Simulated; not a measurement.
# Run on CrB (Cmcm) — total moment held at 0.4 μB

These are results of DFT, PBE, all-electron LAPW, scalar-relativistic, not measurements.

Command: `dft run input.yaml --threads 2 --pin off --max-ram 6144MiB --backend cpu --events-out ev --progress --plain --runs-dir out`

```yaml
crystal:
  lattice:
    - [1.4845, -3.929, 0.0]
    - [1.4845, 3.929, 0.0]
    - [0.0, 0.0, 2.932]
  atoms:
    - { symbol: Cr, position: [0.8555, 0.1445, 0.25], spin: 0.2 }
    - { symbol: Cr, position: [0.1445, 0.8555, 0.75], spin: 0.2 }
    - { symbol: B, position: [0.565, 0.435, 0.25] }
    - { symbol: B, position: [0.435, 0.565, 0.75] }
magnetization:
  spin_polarized: true
  initial_magnetization: 0.4
  spin_locking: { lock_magnetization: hard }
kpoints:
  mp_grid: { grid: [10, 10, 10] }
scf:
  occupations: { method: fermi_dirac, width: 0.1 }
  lower_state_search: "off"
hamiltonian:
  xc: pbe
  pseudopotentials: { kind: all_electron, lapw: { basis_error: 0.001 } }
output:
  forces: true
  stress: true
  eigenvalues: false
```

Log:

```
settings of this run that can trade accuracy for cost: output.eigenvalues: false. Do not mix this run's numbers with those of runs without the same settings; the input reference describes each key
LAPW: plane waves up to 8.856 Å⁻¹, error target 1.0e-3 eV per atom; small_component_spin mean_spin; B in spheres of 0.893 Å, 5 of its electrons in bands, Dirac shells []; Cr in spheres of 1.272 Å, 14 of its electrons in bands, Dirac shells [] (how accurate: hamiltonian.pseudopotentials.lapw.basis_error, Limitations)
Engine: dft
Pseudopotentials: kind: all_electron
Pseudopotential: Cr, LAPW, valence charge 14, lapw/all_electron/scalar/gaussian/Cr, Koelling and Harmon's equation, gaussian nucleus
Pseudopotential: B, LAPW, valence charge 5, lapw/all_electron/scalar/gaussian/B, Koelling and Harmon's equation, gaussian nucleus
Functional definition: PBE
  parameter kappa = 0.804
  parameter beta = 0.06672455060314922
  exchange = pbe_x(kappa = kappa, mu = beta*pi^2/3)
  correlation = pbe_c(beta = beta)
Crystal: 4 atoms, lattice volume = 34.202 Å³
Basis set: ecut = 298.8186567462616 eV, 395 PW (Γ), FFT grids on a1+a2, a2, a3, exchange–correlation at level 2
Bands: 24, of which v1, the nominal top of the filled ones, is band 19 counted from 1 (18 counted from 0)
Symmetry: 8 space group operations
Space group: Cmcm (ITA 63), of the structure as read, at distance tolerance 3.2e-5 Å
Magnetic group: BNS 63.457 (UNI 555), of the structure as read, at distance tolerance 3.2e-5 Å
k-points: 186 of 1000
Non-local potential: Cr, projectors of the file, none
Non-local potential: B, projectors of the file, none
Initial density: superposition of atomic densities (chi_scale 0.1, normalization cell)
Starting moments: Σ|m| = 0.4 μB on 2 of 4 sites
Initial wavefunctions: plane waves of lowest kinetic energy (no species holds an atomic orbital)
Functional: x = pbe(κ = 0.804, μ = 0.2195149727645171), c = pbe(β = 0.06672455060314922)
iter 1 solved again at ethr=3.95e-2 eV; its pass at ethr=1.00e-1 eV (dr2=1.50e1 eV) is discarded
SCF iter   1: F=—  HF=-58555.093131 eV  |F-HF|=—  |Δ(HF+E_count)|=         —  Δρ=8.60e-2 (↑8.60e-2 ↓8.59e-2)  dr2=1.50e1  dr2_m=5.00e-5  M=0.400 μB ∫|m|=0.400 μB  β_m=0.30  ethr=3.95e-2  ⟨swp⟩=2.0  Hψ=69124  notcnv=0
preconditioner: auto → Kerker (q_TF=auto, 2.777 Å⁻¹)  [metal: Δε(μ)=0.003 eV  Ē_g=8.294 eV  σ=0.100 eV  W_gap=0.01  n_scr=12 (ndim 8)  ℏωp=26.9 eV  f_vac=0.000  D(μ)=2.05/eV (n_scr^D=26)]
spin=Collinear: Kerker preconditioning applied to the charge; magnetization (m = ρ↑ − ρ↓) channel mixes plain (no charge-response kernel on spin).
iter 2 solved again at ethr=1.03e-3 eV; its pass at ethr=3.95e-2 eV (dr2=3.92e-1 eV) is discarded
[...]
the basis was enlarged: its passes take 918.0 KiB over the memory plan, 2 of 2 planned eigensolver slots
[...]
SCF iter   6: F=—  HF=-58546.114611 eV  |F-HF|=—  |Δ(HF+E_count)|=   2.05e-3  Δρ=5.24e-4 (↑5.12e-4 ↓5.24e-4)  dr2=6.16e-4  dr2_m=8.62e-8  M=0.400 μB ∫|m|=0.429 μB  β_m=0.82  ethr=3.21e-5  ⟨swp⟩=2.0  Hψ=26078  notcnv=0
SCF iter   7: F=—  HF=-58546.114517 eV  |F-HF|=—  |Δ(HF+E_count)|=   9.43e-5  Δρ=8.54e-5 (↑8.54e-5 ↓8.27e-5)  dr2=1.09e-5  dr2_m=6.32e-9  M=0.400 μB ∫|m|=0.430 μB  β_m=0.81  ethr=1.62e-6  ⟨swp⟩=2.0  Hψ=26072  notcnv=0
SCF iter   8: F=—  HF=-58546.114515 eV  |F-HF|=—  |Δ(HF+E_count)|=   1.39e-6  Δρ=2.23e-5 (↑2.21e-5 ↓2.23e-5)  dr2=6.03e-7  dr2_m=9.39e-10  M=0.400 μB ∫|m|=0.430 μB  β_m=0.85  ethr=2.86e-8  ⟨swp⟩=2.5  Hψ=26453  notcnv=0
SCF iter   9: F=—  HF=-58546.114515 eV  |F-HF|=—  |Δ(HF+E_count)|=   2.71e-7  Δρ=5.18e-6 (↑4.88e-6 ↓5.18e-6)  dr2=5.74e-8  dr2_m=6.19e-11  M=0.400 μB ∫|m|=0.430 μB  β_m=0.93  ethr=1.59e-9  ⟨swp⟩=2.0  Hψ=26074  notcnv=0
SCF iter  10: F=-58546.114515 eV  HF=-58546.114515 eV  |F-HF|=1.18e-8  |Δ(HF+E_count)|=   1.81e-8  Δρ=1.52e-6 (↑1.44e-6 ↓1.52e-6)  dr2=4.37e-9  dr2_m=6.38e-12  M=0.400 μB ∫|m|=0.430 μB  ethr=1.51e-10  ⟨swp⟩=2.0  Hψ=26085  notcnv=0
SCF 1 converged in 10 iterations: F = -58546.114515 eV  dr2 = 4.37e-9
SCF converged after 10 iterations
Stability checked in part: among states of this total moment the steps that led to this state did not find it unstable. No probe was made; neither looks for a lower state of another moment (fixed_total_moment; see scf.lower_state_search)
Magnetization: 0.4000 μB (19.2000 up, 18.8000 down)
Absolute magnetization: 0.4297 μB (∫|ρ↑−ρ↓|)
Spin contamination: 0.0015 ħ² per cell (⟨S²⟩ above its minimum at these occupations)
Per-site moments (μB) at R_I (Å): [(0.20400372332602856, 1.271755770468313), (0.20400372332602856, 1.271755770468313), (-0.006068614387098492, 0.8934063851979858), (-0.006068614387098492, 0.8934063851979858)]
Free energy (F): -58546.114515 eV
Harris-Foulkes:  -58546.114515 eV  (|F-HF|=1.18e-8)
Internal energy: -58546.017621 eV  (E = F + TS)
E sigma→0 (E₀):  -58546.066068 eV
Entropy (-TS):   -0.096894 eV (-24.223 meV/atom)
Fermi energy:    18.222164 (↑ 18.267539, ↓ 18.176789) eV
--- Per-component energies (eV) ---
  E_band       = -887.316261
  E_kinetic    = 59201.259653
  E_xc         = -2879.977882
  E_electrostatic = -114867.299392  (all electrons and nuclei)
  E_smearing   = -0.096894  (= −TS)
  E_closure    = 0.000000  (closes the sum)
  E_atoms      = -58511.460583  (free atoms, spherical and without spin; not in F)
  Σ components = -58546.114515   (vs F -58546.114515, Δ=0.00e0)
  Basis errors (estimates in eV, not in F): energy 2.9e-4 per atom: plane waves 2.4e-4 (1.2e-4 summed), levels above the bands 1.1e-9, relativity 4.4e-9, radial functions 4.9e-5, core shells 4.1e-8; eigenvalues (radial functions only) 2.9e-6; not estimated: angular momenta, meshes, grids; target (lapw.basis_error) 1.0e-3; muffin-tin radii B 0.893 Å, Cr 1.272 Å
--- Forces (eV/Å), atoms counted from 1 ---
  atom   1  Cr     0.00000000    -0.00976641     0.00000000
  atom   2  Cr    -0.00000000     0.00976641    -0.00000000
  atom   3  B     -0.00000000     0.03835380    -0.00000000
  atom   4  B      0.00000000    -0.03835380     0.00000000
  max |Σ_I F_I| component: 0.00e0 eV/Å
--- Stress (GPa, compression-positive) ---
       -7.902356      -0.000000       0.000000
       -0.000000      -4.743952      -0.000000
        0.000000      -0.000000      -6.009196
  P = ⅓ Tr σ = -6.2185 GPa (-62.185 kbar)
settings of this run that can trade accuracy for cost: output.eigenvalues: false. Do not mix this run's numbers with those of runs without the same settings; the input reference describes each key
```

Site moments (μB): Cr1 0.20, Cr2 0.20, B3 -0.01, B4 -0.01. Cell moment 0.40 μB.

The magnetic group in the log treats spin as a scalar label, without spin–orbit coupling.

The runs typed with the search for lower states off end where their start leads. These are results for the start and cell typed. The real compound can order otherwise, in a larger cell, or not at all, since semilocal functionals at zero temperature often overstate magnetism.

It took 58 s on 2 threads of Intel(R) Xeon(R) Platinum 8488C (Sapphire Rapids) (shared host), peak memory 1 GiB.
